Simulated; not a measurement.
**SrFeO3 (Pm-3m): seeking the equilibrium cell**

Where does the pressure of SrFeO3 (Pm-3m) vanish?

Program: an electronic-structure code. Level of theory: DFT PBE, scalar-relativistic, plane waves, PAW. These are calculated values, not measurements.

## 1. Starting point

Symmetry: Pm-3m, No. 221, cubic system. The conventional cell has a = 3.829 Å, b = 3.829 Å, c = 3.829 Å, α = 90.00°, β = 90.00°, γ = 90.00°. Sr (site symmetry m-3m) is surrounded by 12 O at 2.71 Å. Around Fe (site symmetry m-3m) lie 6 O at 1.91 Å. Around O (site symmetry 4/mmm) lie 2 Fe at 1.91 Å and 4 Sr at 2.71 Å.

As a file:

```cif
data_structure
_symmetry_space_group_name_H-M 'P 1'
_symmetry_Int_Tables_number 1
_cell_length_a 3.8288
_cell_length_b 3.8288
_cell_length_c 3.8288
_cell_angle_alpha 90.000
_cell_angle_beta 90.000
_cell_angle_gamma 90.000
_cell_volume 56.13
loop_
_atom_site_label
_atom_site_type_symbol
_atom_site_fract_x
_atom_site_fract_y
_atom_site_fract_z
_atom_site_occupancy
Sr1 Sr 0.00000 0.00000 0.00000 1
Fe1 Fe 0.50000 0.50000 0.50000 1
O1 O 0.00000 0.50000 0.50000 1
O2 O 0.50000 0.00000 0.50000 1
O3 O 0.50000 0.50000 0.00000 1
```

The moments start at Fe 4.00 μB.

## 2. First run, at the start cell

Contents of input.yaml:

```yaml
crystal:
  lattice:
    - [3.8288137933, 0.0, 0.0]
    - [0.0, 3.8288137933, 0.0]
    - [0.0, 0.0, 3.8288137933]
  atoms:
    - { symbol: Sr, position: [0.0, 0.0, 0.0] }
    - { symbol: Fe, position: [0.5, 0.5, 0.5], spin: 4.0 }
    - { symbol: O, position: [0.0, 0.5, 0.5] }
    - { symbol: O, position: [0.5, 0.0, 0.5] }
    - { symbol: O, position: [0.5, 0.5, 0.0] }
basis:
  ecutwfc: 420
  ecutrho_ratio: 4
kpoints:
  mp_grid: { grid: [8, 8, 8] }
hamiltonian:
  xc: pbe
scf:
  occupations: { method: gaussian, width: 0.05 }
output:
  forces: true
  stress: true
  eigenvalues: true
  populations: true
magnetization:
  spin_polarized: true
```

The run is started by

```sh
> dft run input.yaml --threads 2 --pin off --max-ram 5120MiB --backend cpu --events-out ev --progress --plain --runs-dir out
```

Output, shortened:

```text
Warning: RAYON_NUM_THREADS=2 ignored (pool sized by the plan → 2); use --threads N
[...]
Pseudopotentials: kind: paw
Pseudopotential: Sr, paw, valence charge 10, recommended cutoff 420 eV (normal), Sr.paw
Pseudopotential: Fe, paw, valence charge 16, recommended cutoff 420 eV (normal), Fe.paw
Pseudopotential: O, paw, valence charge 6, recommended cutoff 420 eV (normal), O.paw
Functional definition: PBE
[...]
Crystal: 5 atoms, lattice volume = 56.130 Å³
Basis set: ecut = 420 eV, 1045 PW (Γ), exchange–correlation on 54×54×54 points (8 copies of the dense FFT grid, shifted against one another)
Bands: 29, of which v1, the nominal top of the filled ones, is band 22 counted from 1 (21 counted from 0)
Symmetry: 48 space group operations
Space group: Pm-3m (ITA 221), of the structure as read, at distance tolerance 3.8e-5 Å
Magnetic group: BNS 221.92 (UNI 1594), of the structure as read, at distance tolerance 3.8e-5 Å
k-points: 35 of 512
[...]
Starting moments: Σ|m| = 4 μB on 1 of 5 sites
[...]
SCF iter   1: F=—  HF=-9730.096712 eV  |F-HF|=—  |Δ(HF+E_count)|=         —  Δρ=4.00e-2 (↑4.00e-2 ↓3.24e-2)  dr2=1.78e0  dr2_m=2.45e-1  M=3.641 μB ∫|m|=3.710 μB  β_m=0.30  ethr=3.10e-3  ⟨swp⟩=7.5  Hψ=9972  notcnv=0
[...]
spin=Collinear: Kerker preconditioning applied to the charge; magnetization (m = ρ↑ − ρ↓) channel mixes plain (no charge-response kernel on spin).
[...]
SCF converged after 12 iterations
Magnetization: 3.6312 μB (23.8156 up, 20.1844 down)
Absolute magnetization: 3.6858 μB (∫|ρ↑−ρ↓|, with the PAW one-centre terms)
Spin contamination: 0.0489 ħ² per cell (⟨S²⟩ above its minimum at these occupations)
Per-site moments (μB) at R_I (Å): [(0.009468255316730182, 1.116794331321495), (2.7804612787643994, 0.789692844868125), (0.16739828548266142, 0.789692844868125), (0.16739828548266023, 0.789692844868125), (0.16739828548266047, 0.789692844868125)]
Free energy (F): -9729.549692 eV
[...]
E sigma→0 (E₀):  -9729.548466 eV
Entropy (-TS):   -0.002451 eV (-0.490 meV/atom)
Fermi energy:    10.959374 eV
[...]
--- Forces (eV/Å), atoms counted from 1 ---
  atom   1  Sr    -0.00000000     0.00000000    -0.00000000
  atom   2  Fe     0.00000000    -0.00000000     0.00000000
  atom   3  O      0.00000000     0.00000000     0.00000000
  atom   4  O     -0.00000000    -0.00000000     0.00000000
  atom   5  O      0.00000000     0.00000000    -0.00000000
[...]
--- Stress (GPa, compression-positive) ---
        2.656999       0.000000       0.000000
        0.000000       2.656999       0.000000
        0.000000       0.000000       2.656999
  P = ⅓ Tr σ = 2.6570 GPa (26.570 kbar)
--- Band table (eV; the first three rows and the last of 70) ---
[...]
--- Löwdin populations: 5 sites ---
  site symbol       q [e]    m [muB]
     0     Sr      8.2875     0.0125
     1     Fe     14.7053     2.8430
     2      O      6.8854     0.2505
     3      O      6.8854     0.2505
     4      O      6.8854     0.2505
  spilling = 0.007977 (of n_electrons = 44.000000)
```

Run time: 4.1 s. Hardware: 2 threads of Intel Xeon Platinum 8488C (Sapphire Rapids), shared host; peak memory 0.52 GiB.

Result: volume 11.226 Å³/atom, pressure 2.66 GPa, a metal on this mesh, moments in the atoms' spheres Fe 2.78; O 0.17 μB.

## 3. Volume adjusted, run 2

input.yaml: that of step 2 with these lines changed.

```diff
@@ -2,8 +2,8 @@
   lattice:
-    - [3.8288137933, 0.0, 0.0]
-    - [0.0, 3.8288137933, 0.0]
-    - [0.0, 0.0, 3.8288137933]
+    - [3.8512886203, 0.0, 0.0]
+    - [0.0, 3.8512886203, 0.0]
+    - [0.0, 0.0, 3.8512886203]
   atoms:
     - { symbol: Sr, position: [0.0, 0.0, 0.0] }
-    - { symbol: Fe, position: [0.5, 0.5, 0.5], spin: 4.0 }
+    - { symbol: Fe, position: [0.5, 0.5, 0.5], spin: 3.06 }
     - { symbol: O, position: [0.0, 0.5, 0.5] }
```

The run is started by

```sh
> dft run input.yaml --threads 2 --pin off --max-ram 5120MiB --backend cpu --events-out ev --progress --plain --runs-dir out
```

Output:

```text
Warning: RAYON_NUM_THREADS=2 ignored (pool sized by the plan → 2); use --threads N
Engine: dft, x86_64-unknown-linux-gnu
[... 5 set-up lines as earlier in the session ...]
  parameter kappa = 0.804
  parameter beta = 0.06672455060314922
  exchange = pbe_x(kappa = kappa, mu = beta*pi^2/3)
  correlation = pbe_c(beta = beta)
Crystal: 5 atoms, lattice volume = 57.124 Å³
Basis set: ecut = 420 eV, 1141 PW (Γ), exchange–correlation on 54×54×54 points (8 copies of the dense FFT grid, shifted against one another)
Bands: 29, of which v1, the nominal top of the filled ones, is band 22 counted from 1 (21 counted from 0)
[... 1 set-up line as earlier in the session ...]
Space group: Pm-3m (ITA 221), of the structure as read, at distance tolerance 3.9e-5 Å
Magnetic group: BNS 221.92 (UNI 1594), of the structure as read, at distance tolerance 3.9e-5 Å
k-points: 35 of 512
Non-local potential: Sr, projectors of the file, l = 0: 3, l = 1: 2, l = 2: 2
Non-local potential: Fe, projectors of the file, l = 0: 3, l = 1: 2, l = 2: 3, l = 3: 1
Non-local potential: O, projectors of the file, l = 0: 2, l = 1: 2, l = 2: 1
PAW form: soft (Blöchl's): semilocal exchange-correlation on the pseudo side does not see the compensation charge
PAW one-centre angular grid: Sr, 110 points (default); XC on 64 Gauss nodes
PAW one-centre angular grid: Fe, 590 points (default); XC on 64 Gauss nodes
PAW one-centre angular grid: O, 110 points (default); XC on 64 Gauss nodes
Initial density: superposition of atomic densities (chi_scale 0.1, normalization cell, long waves kept (reshape's long-wave potential 0.00 eV rms))
Starting moments: Σ|m| = 3.06 μB on 1 of 5 sites
Initial wavefunctions: pseudopotential atomic-orbital guess
Functional: x = pbe(κ = 0.804, μ = 0.2195149727645171), c = pbe(β = 0.06672455060314922)
SCF iter   1: F=—  HF=-9730.047633 eV  |F-HF|=—  |Δ(HF+E_count)|=         —  Δρ=4.78e-2 (↑4.45e-2 ↓4.78e-2)  dr2=1.80e0  dr2_m=6.62e-1  M=3.640 μB ∫|m|=3.696 μB  β_m=0.30  ethr=3.10e-3  ⟨swp⟩=7.5  Hψ=10001  notcnv=0
Mixer restart at iter 1: flushing history
preconditioner: auto → Kerker (q_TF=auto, 2.612 Å⁻¹)  [metal: Δε(μ)=0.015 eV  Ē_g=12.608 eV  σ=0.050 eV  W_gap=0.17  n_scr=18 (ndim 8)  ℏωp=28.6 eV  f_vac=0.000  D(μ)=1.80/eV (n_scr^D=18)]
spin=Collinear: Kerker preconditioning applied to the charge; magnetization (m = ρ↑ − ρ↓) channel mixes plain (no charge-response kernel on spin).
SCF iter   2: F=—  HF=-9729.797573 eV  |F-HF|=—  |Δ(HF+E_count)|=   2.50e-1  Δρ=3.38e-2 (↑3.21e-2 ↓3.38e-2)  dr2=1.10e0  dr2_m=3.34e-1  M=3.641 μB ∫|m|=3.700 μB  β_m=0.65  ethr=3.10e-3  ⟨swp⟩=2.1  Hψ=2913  notcnv=0  defer=151
SCF iter   3: F=—  HF=-9729.539028 eV  |F-HF|=—  |Δ(HF+E_count)|=   2.59e-1  Δρ=9.18e-3 (↑4.92e-3 ↓9.18e-3)  dr2=8.80e-2  dr2_m=1.15e-2  M=3.641 μB ∫|m|=3.705 μB  β_m=0.74  ethr=2.49e-3  ⟨swp⟩=2.7  Hψ=3735  notcnv=0  defer=158
SCF iter   4: F=—  HF=-9729.557901 eV  |F-HF|=—  |Δ(HF+E_count)|=         —  Δρ=5.28e-3 (↑5.28e-3 ↓3.74e-3)  dr2=2.18e-2  dr2_m=6.33e-3  M=3.641 μB ∫|m|=3.700 μB  β_m=0.74  ethr=2.00e-4  ⟨swp⟩=3.5  Hψ=4085  notcnv=0  defer=155
Mixer restart at iter 4: flushing history
SCF iter   5: F=—  HF=-9729.556471 eV  |F-HF|=—  |Δ(HF+E_count)|=   1.43e-3  Δρ=3.99e-3 (↑1.79e-3 ↓3.99e-3)  dr2=1.42e-2  dr2_m=1.71e-3  M=3.641 μB ∫|m|=3.698 μB  β_m=0.87  ethr=4.95e-5  ⟨swp⟩=2.5  Hψ=3629  notcnv=0  defer=155
SCF iter   6: F=—  HF=-9729.557367 eV  |F-HF|=—  |Δ(HF+E_count)|=   8.96e-4  Δρ=2.55e-3 (↑2.55e-3 ↓1.22e-3)  dr2=5.01e-3  dr2_m=3.26e-4  M=3.641 μB ∫|m|=3.697 μB  β_m=0.84  ethr=3.22e-5  ⟨swp⟩=2.0  Hψ=3883  notcnv=0  defer=155
SCF iter   7: F=—  HF=-9729.556509 eV  |F-HF|=—  |Δ(HF+E_count)|=   8.58e-4  Δρ=5.91e-4 (↑2.64e-4 ↓5.91e-4)  dr2=2.62e-4  dr2_m=2.32e-5  M=3.641 μB ∫|m|=3.696 μB  β_m=0.92  ethr=1.14e-5  ⟨swp⟩=2.1  Hψ=3573  notcnv=0  defer=155
SCF iter   8: F=—  HF=-9729.556723 eV  |F-HF|=—  |Δ(HF+E_count)|=   2.15e-4  Δρ=3.22e-4 (↑1.66e-4 ↓3.22e-4)  dr2=1.27e-4  dr2_m=5.16e-6  M=3.641 μB ∫|m|=3.697 μB  β_m=0.96  ethr=5.94e-7  ⟨swp⟩=2.3  Hψ=3211  notcnv=0  defer=155
SCF iter   9: F=—  HF=-9729.556707 eV  |F-HF|=—  |Δ(HF+E_count)|=   1.58e-5  Δρ=1.00e-4 (↑7.72e-5 ↓1.00e-4)  dr2=1.01e-5  dr2_m=4.30e-7  M=3.641 μB ∫|m|=3.697 μB  β_m=0.94  ethr=2.88e-7  ⟨swp⟩=2.1  Hψ=3455  notcnv=0  defer=155
SCF iter  10: F=—  HF=-9729.557195 eV  |F-HF|=—  |Δ(HF+E_count)|=   4.88e-4  Δρ=2.91e-5 (↑1.66e-5 ↓2.91e-5)  dr2=5.75e-7  dr2_m=7.20e-8  M=3.641 μB ∫|m|=3.697 μB  β_m=0.92  ethr=2.30e-8  ⟨swp⟩=2.1  Hψ=3536  notcnv=0  defer=155
SCF iter  11: F=—  HF=-9729.557195 eV  |F-HF|=—  |Δ(HF+E_count)|=   2.25e-7  Δρ=5.30e-6 (↑3.92e-6 ↓5.30e-6)  dr2=1.57e-8  dr2_m=2.36e-9  M=3.641 μB ∫|m|=3.696 μB  β_m=0.96  ethr=1.31e-9  ⟨swp⟩=2.1  Hψ=3094  notcnv=0  defer=155
SCF iter  12: F=-9729.557195 eV  HF=-9729.557195 eV  |F-HF|=2.04e-9  |Δ(HF+E_count)|=   2.34e-8  Δρ=1.51e-6 (↑7.51e-7 ↓1.51e-6)  dr2=3.00e-9  dr2_m=9.65e-11  M=3.641 μB ∫|m|=3.696 μB  ethr=3.57e-11  ⟨swp⟩=8.7  Hψ=8776  notcnv=0
SCF 1 converged in 12 iterations: F = -9729.557195 eV  dr2 = 3.00e-9
the search or the solves at the SCF's close seem to have found levels that the self-consistency loop had missed (the run counts 1). By its estimate they hold under 1e-12 electrons; where the run keeps them, the occupations were computed again with them
SCF converged after 12 iterations
Magnetization: 3.6406 μB (23.8203 up, 20.1797 down)
Absolute magnetization: 3.7008 μB (∫|ρ↑−ρ↓|, with the PAW one-centre terms)
Spin contamination: 0.0520 ħ² per cell (⟨S²⟩ above its minimum at these occupations)
Per-site moments (μB) at R_I (Å): [(0.009028371179692076, 1.1233498236347939), (2.80127904550344, 0.794328277936875), (0.1653876077181613, 0.794328277936875), (0.16538760771816244, 0.794328277936875), (0.16538760771816255, 0.794328277936875)]
Free energy (F): -9729.557195 eV
Harris-Foulkes:  -9729.557195 eV  (|F-HF|=2.04e-9)
Internal energy: -9729.555000 eV  (E = F + TS)
E sigma→0 (E₀):  -9729.556098 eV
Entropy (-TS):   -0.002195 eV (-0.439 meV/atom)
Fermi energy:    10.688448 eV
--- Per-component energies (eV) ---
  E_band       = -362.796433
  E_kinetic    = 1113.002359
  E_local      = -4377.871508  (includes V_loc(G=0)·N_el)
  E_nonlocal   = 563.454948
  E_hartree    = 1686.246463
  E_xc         = -512.724150
  E_vxc        = -596.583048  (∫ρ·V_xc dr)
  E_paw        = -4530.215223  (= ΣΔE_a)
  E_vpaw       = -437.298323  (= ΣTr[D̂ρ^β])
  E_aug_tail   = 0.008839  (compensation charges beyond the density's cutoff)
  E_ewald      = -3671.456729
  E_smearing   = -0.002195  (= −TS)
  E_closure    = -0.000000  (closes the sum)
  Σ components = -9729.557195   (vs F -9729.557195, Δ=0.00e0)
--- Forces (eV/Å), atoms counted from 1 ---
  atom   1  Sr    -0.00000000     0.00000000     0.00000000
  atom   2  Fe     0.00000000    -0.00000000    -0.00000000
  atom   3  O      0.00000000    -0.00000000     0.00000000
  atom   4  O     -0.00000000    -0.00000000     0.00000000
  atom   5  O      0.00000000    -0.00000000     0.00000000
  max |Σ_I F_I| component: 2.33e-28 eV/Å
--- Stress (GPa, compression-positive) ---
       -0.203693      -0.000000       0.000000
        0.000000      -0.203693       0.000000
        0.000000       0.000000      -0.203693
  P = ⅓ Tr σ = -0.2037 GPa (-2.037 kbar)
--- Band table (eV; the first three rows and the last of 70) ---
  k-point 0 ↑: bands = ["-79.5250", "-45.5025", "-45.5025", "-45.5025", "-22.2288", "-7.9722", "-6.5022", "-6.5022", "-4.2383", "-4.2383", "-4.2383", "6.2157", "6.2157", "6.2157", "7.0284", "7.0284", "7.0284", "8.4880", "8.4880", "8.7890", "8.7890", "8.7890", "9.5313", "9.5313", "9.5313", "15.8525", "15.8525", "16.7306", "18.4988"]
  k-point 1 ↑: bands = ["-79.5250", "-45.5028", "-45.5025", "-45.5025", "-22.2244", "-7.9630", "-6.5606", "-6.4962", "-4.2284", "-4.2284", "-4.1434", "5.8065", "6.1896", "6.1896", "6.9106", "6.9106", "7.0318", "8.3325", "8.4860", "8.6608", "8.8718", "8.8718", "9.5372", "9.5372", "9.8810", "16.1155", "16.1257", "17.0990", "18.5222"]
  k-point 2 ↑: bands = ["-79.5250", "-45.5033", "-45.5024", "-45.5024", "-22.2140", "-7.9585", "-6.6547", "-6.4815", "-4.2042", "-4.2042", "-3.9422", "5.0467", "6.1361", "6.1361", "6.6528", "6.6528", "7.0402", "7.9529", "8.3589", "8.4985", "8.9925", "8.9925", "9.6005", "9.6005", "10.5248", "16.7834", "16.8091", "18.0843", "18.5806"]
  k-point 34 ↓: bands = ["-75.9284", "-42.0018", "-42.0018", "-42.0018", "-22.1441", "-6.3510", "-6.3510", "-6.3510", "-4.5182", "-4.5182", "-4.5182", "4.0024", "5.6027", "5.6027", "6.5103", "6.5103", "6.5103", "10.3786", "10.3786", "10.3786", "12.1703", "12.1703", "12.1703", "15.1545", "15.1545", "17.4893", "17.4893", "17.4893", "20.3689"]
--- Löwdin populations: 5 sites ---
  site symbol       q [e]    m [muB]
     0     Sr      8.2896     0.0121
     1     Fe     14.6997     2.8647
     2      O      6.8869     0.2466
     3      O      6.8869     0.2466
     4      O      6.8869     0.2466
  spilling = 0.007957 (of n_electrons = 44.000000)
```

Wall time 4 s (2 threads of Intel Xeon Platinum 8488C (Sapphire Rapids), shared host); peak memory 0.52 GiB.

Read off: volume 11.425 Å³/atom, pressure -0.20 GPa, a metal on this mesh, moments in the atoms' spheres Fe 2.80; O 0.17 μB.

(Part 1 of 2 ends here.)
